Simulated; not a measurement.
The following input was run with an electronic-structure code.

```yaml
crystal:
  lattice:
    - [5.09612578, 0.0, 0.0]
    - [0.0, 3.78795382, 0.0]
    - [0.0, 0.0, 7.17851986]
  atoms:
    - { symbol: Ni, position: [0.17095228, 0.75, 0.4404533], spin: 2.0 }
    - { symbol: Ni, position: [0.82904772, 0.25, 0.5595467], spin: 2.0 }
    - { symbol: Ni, position: [0.67095228, 0.75, 0.0595467], spin: 2.0 }
    - { symbol: Ni, position: [0.32904772, 0.25, 0.9404533], spin: 2.0 }
    - { symbol: Ni, position: [0.544515, 0.75, 0.70656487], spin: 2.0 }
    - { symbol: Ni, position: [0.455485, 0.25, 0.29343513], spin: 2.0 }
    - { symbol: Ni, position: [0.044515, 0.75, 0.79343513], spin: 2.0 }
    - { symbol: Ni, position: [0.955485, 0.25, 0.20656487], spin: 2.0 }
    - { symbol: Ge, position: [0.212596, 0.75, 0.11400951] }
    - { symbol: Ge, position: [0.787404, 0.25, 0.88599049] }
    - { symbol: Ge, position: [0.712596, 0.75, 0.38599049] }
    - { symbol: Ge, position: [0.287404, 0.25, 0.61400951] }
basis:
  ecutwfc: 420
kpoints:
  mp_grid: { grid: [4, 6, 4] }
hamiltonian:
  xc: pbe
scf:
  occupations: { method: gaussian, width: 0.1 }
  lower_state_search: "off"
output:
  forces: true
  stress: true
  eigenvalues: true
  populations: true
magnetization:
  spin_polarized: true
```

Command:
```bash
dft run input.yaml --threads 4 --pin off --max-ram 9216MiB --backend cpu --events-out ev --progress --plain --runs-dir out
```

All numbers below come from DFT PBE, scalar-relativistic, plane waves, PAW.

Abridged output (final results; tables in files aren't shown):

```
WARN: the starting moments were not kept: the SCF closed with an absolute magnetisation of 1.4e-5 μB, where they sum to 16 μB in size (8 sites). That is at most 0.1 of that sum. Measured as dr2_m measures the in/out step, that magnetisation stands 8.0e-11 eV from none, at or under the dr2_threshold of 1.0e-7 eV: it is no larger than a step whose dr2_m would equal this threshold. The system may hold no moment; this SCF shows only that its start led to no more than that. To try another start: raise the starting moments (crystal.atoms[].spin, magnetization.per_species, magnetization.initial_magnetization, or on a non-collinear deck that types none of these the spinor_matrix: blocks that start i ...
SCF 1 converged in 16 iterations: F = -63901.181337 eV  dr2 = 3.46e-8
SCF converged after 16 iterations
Magnetization:  0.0000 μB (100.0000 up, 100.0000 down)
Absolute magnetization: 0.0000 μB (∫|ρ↑−ρ↓|, with the PAW one-centre terms)
Spin contamination: 0.0000 ħ² per cell (⟨S²⟩ above its minimum at these occupations)
Per-site moments (μB) at R_I (Å): [(6.27585331e-7, 0.96665423), (6.27585331e-7, 0.96665423), (6.27585331e-7, 0.96665423), (6.27585331e-7, 0.96665423), (-2.37072479e-6, 0.98874428), (-2.37072479e-6, 0.98874428), (-2.37072479e-6, 0.98874428), (-2.37072479e-6, 0.98874428), (4.57955893e-9, 0.96665423), (4.57955908e-9, 0.96665423), (4.57955898e-9, 0.96665423), (4.57955912e-9, 0.96665423)]
Free energy (F): -63901.181337 eV
Harris-Foulkes:  -63901.181338 eV  (|F-HF|=3.61e-8)
Internal energy: -63901.152142 eV  (E = F + TS)
E sigma→0 (E₀):  -63901.166740 eV
Entropy (-TS):   -0.029195 eV (-2.433 meV/atom)
Fermi energy:    18.204411 eV
--- Per-component energies (eV) ---
  E_band       = -2387.122023
  E_kinetic    = 2739.068115
  E_local      = -35698.340393  (includes V_loc(G=0)·N_el)
  E_nonlocal   = 6799.945729
  E_hartree    = 15222.212628
  E_xc         = -988.698383
  E_vxc        = -1144.751545  (∫ρ·V_xc dr)
  E_paw        = -21157.833698  (= ΣΔE_a)
  E_vpaw       = -5527.472288  (= ΣTr[D̂ρ^β])
  E_aug_tail   = 0.005640  (compensation charges beyond the density's cutoff)
  E_ewald      = -30817.511780
  E_smearing   = -0.029195  (= −TS)
--- Forces (eV/Å), atoms counted from 1 ---
  atom   1  Ni     0.02627490     0.00000000    -0.03871479
  atom   2  Ni    -0.02627490     0.00000000     0.03871479
  atom   3  Ni     0.02627490     0.00000000     0.03871479
  atom   4  Ni    -0.02627490     0.00000000    -0.03871479
  atom   5  Ni    -0.00950471     0.00000000     0.08974258
  atom   6  Ni     0.00950471     0.00000000    -0.08974258
  atom   7  Ni    -0.00950471     0.00000000    -0.08974258
  atom   8  Ni     0.00950471     0.00000000     0.08974258
  atom   9  Ge    -0.07359734     0.00000000     0.00319088
  atom  10  Ge     0.07359734     0.00000000    -0.00319088
  atom  11  Ge    -0.07359734     0.00000000    -0.00319088
  atom  12  Ge     0.07359734     0.00000000     0.00319088
--- Stress (GPa, compression-positive) ---
        6.206989       0.000000       0.000000
        0.000000       8.225373       0.000000
        0.000000       0.000000       7.402051
  P = ⅓ Tr σ = 7.2781 GPa (72.781 kbar)
--- Band table (eV; the first three rows and the last of 72) ---
  k-point 0 ↑: bands = ["-85.2052", "-85.2048", "-85.2013", "-85.2013", "-85.0843", "-85.0840", "-85.0789", "-85.0788", "-45.6957", "-45.6938", "-45.6926", "-45.6889", "-45.6424", "-45.6336", "-45.6208", "-45.6138", "-45.5781", "-45.5761", "-45.5564", "-45.5559", "-45.5553", "-45.5545", "-45.5538", "-45.5537", "-45.5255", "-45.5210", "-45.4840", "-45.4831", "-45.4498", "-45.4435", "-45.4263", "-45.4244", "-6.6755", "-6.6722", "-6.6690", "-6.6682", "-6.6626", "-6.6604", "-6.6566", "-6.6497", "-6.6454", "-6.6407", "-6.6384", "-6.6307", "-6.6224", "-6.6213", "-6.6151", "-6.6141", "-6.6130", "-6.6124", "-6.6092", "-6.6031", "5.1072", "7.5168", "7.5779", "9.1962", "11.6492", "12.0346", "13.0398", ...
  k-point 1 ↑: bands = ["-85.2051", "-85.2048", "-85.2013", "-85.2013", "-85.0843", "-85.0841", "-85.0789", "-85.0788", "-45.6956", "-45.6946", "-45.6916", "-45.6892", "-45.6415", "-45.6354", "-45.6192", "-45.6145", "-45.5778", "-45.5765", "-45.5563", "-45.5555", "-45.5555", "-45.5543", "-45.5540", "-45.5537", "-45.5249", "-45.5217", "-45.4839", "-45.4833", "-45.4488", "-45.4443", "-45.4260", "-45.4247", "-6.6747", "-6.6718", "-6.6701", "-6.6689", "-6.6621", "-6.6606", "-6.6559", "-6.6512", "-6.6446", "-6.6413", "-6.6368", "-6.6316", "-6.6224", "-6.6218", "-6.6140", "-6.6139", "-6.6135", "-6.6107", "-6.6099", "-6.6044", "5.2795", "6.5743", "8.4785", "9.1894", "11.7128", "12.2377", "12.5916", ...
  k-point 2 ↑: bands = ["-85.2050", "-85.2050", "-85.2013", "-85.2013", "-85.0842", "-85.0842", "-85.0788", "-85.0788", "-45.6953", "-45.6953", "-45.6902", "-45.6902", "-45.6388", "-45.6388", "-45.6165", "-45.6165", "-45.5772", "-45.5772", "-45.5560", "-45.5560", "-45.5547", "-45.5547", "-45.5540", "-45.5540", "-45.5234", "-45.5234", "-45.4836", "-45.4836", "-45.4465", "-45.4465", "-45.4254", "-45.4254", "-6.6725", "-6.6725", "-6.6704", "-6.6704", "-6.6612", "-6.6612", "-6.6538", "-6.6538", "-6.6428", "-6.6428", "-6.6339", "-6.6339", "-6.6223", "-6.6223", "-6.6138", "-6.6138", "-6.6117", "-6.6117", "-6.6075", "-6.6075", "5.7837", "5.7837", "9.0408", "9.0408", "12.0124", "12.0124", "12.7425", ...
  k-point 35 ↓: bands = ["-85.2030", "-85.2030", "-85.2030", "-85.2030", "-85.0816", "-85.0816", "-85.0816", "-85.0816", "-45.6930", "-45.6930", "-45.6930", "-45.6930", "-45.6287", "-45.6287", "-45.6287", "-45.6287", "-45.5789", "-45.5789", "-45.5789", "-45.5789", "-45.5418", "-45.5418", "-45.5418", "-45.5418", "-45.5017", "-45.5017", "-45.5017", "-45.5017", "-45.4376", "-45.4376", "-45.4376", "-45.4376", "-6.6691", "-6.6691", "-6.6691", "-6.6691", "-6.6524", "-6.6524", "-6.6524", "-6.6524", "-6.6416", "-6.6416", "-6.6416", "-6.6416", "-6.6213", "-6.6213", "-6.6213", "-6.6213", "-6.6025", "-6.6025", "-6.6025", "-6.6025", "8.2598", "8.2598", "8.2598", "8.2598", "11.1894", "11.1894", "11.1894" ...
--- Löwdin populations: 12 sites ---
  site symbol q [e]    m [muB]
     0     Ni     17.5418     0.0000
     1     Ni     17.5418     0.0000
     2     Ni     17.5418     0.0000
     3     Ni     17.5418     0.0000
     4     Ni     17.5443     0.0000
     5     Ni     17.5443     0.0000
     6     Ni     17.5443     0.0000
     7     Ni     17.5443     0.0000
     8     Ge     14.5490     0.0000
     9     Ge     14.5490     0.0000
    10     Ge     14.5490     0.0000
    11     Ge     14.5490     0.0000
  spilling = 0.007298 (of n_electrons = 200.000000)
```

Self-consistency was reached.

It took 40 s on 4 threads of Arm Neoverse V2, on a shared host, peak memory 1.2 GiB.

The k mesh is coarse.